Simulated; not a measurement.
The system is SiRu.

```xyz
2
Lattice="2.9161 0.0000 0.0000 0.0000 2.9161 0.0000 0.0000 0.0000 2.9161" Properties=species:S:1:pos:R:3 pbc="T T T"
Ru    0.0000    0.0000    0.0000
Si    1.4581    1.4581    1.4581
```

The cell comes from a database or a generator and needn't be the stable form of this composition.

Base run:

```yaml
Program: an electronic-structure code
Functional: PBEsol
Potentials_or_basis: all-electron LAPW, scalar-relativistic
Cutoff: 250 eV (chosen from the basis error)
Basis_error_allowed: 0.001 eV/atom
k_mesh: 9 × 9 × 9
Occupations: fermi-dirac, width 0.05 eV
Spin: no spin polarisation
Hubbard_terms: Ru d U = 2 eV
```

Its results: band gap on the k mesh none (metal or under the smearing width); pressure -3.2 GPa.

The run is repeated on the same cell with these changes: hubbard terms from Ru d U = 2 eV to Ru d U = 4 eV. What comes out?

Band gap on the k mesh none (metal or under the smearing width); pressure -4.8 GPa.

Caveats: U is the effective U less J, on atomic orbitals that reach past the spheres; U without spin polarisation on a metal has little footing; the U is typed as a test and isn't derived for this compound.

Time and hardware: of two timed runs behind this (inputs of 2 atoms), the shorter took 8.9 s of wall time and the longer 9.5 s, on one thread of Arm Neoverse V1. Launch command: `dft run input.yaml --threads 1 --pin off --max-ram 3072MiB --backend cpu --events-out ev --progress --plain --runs-dir out`. The hosts were shared, and the program was a development build.
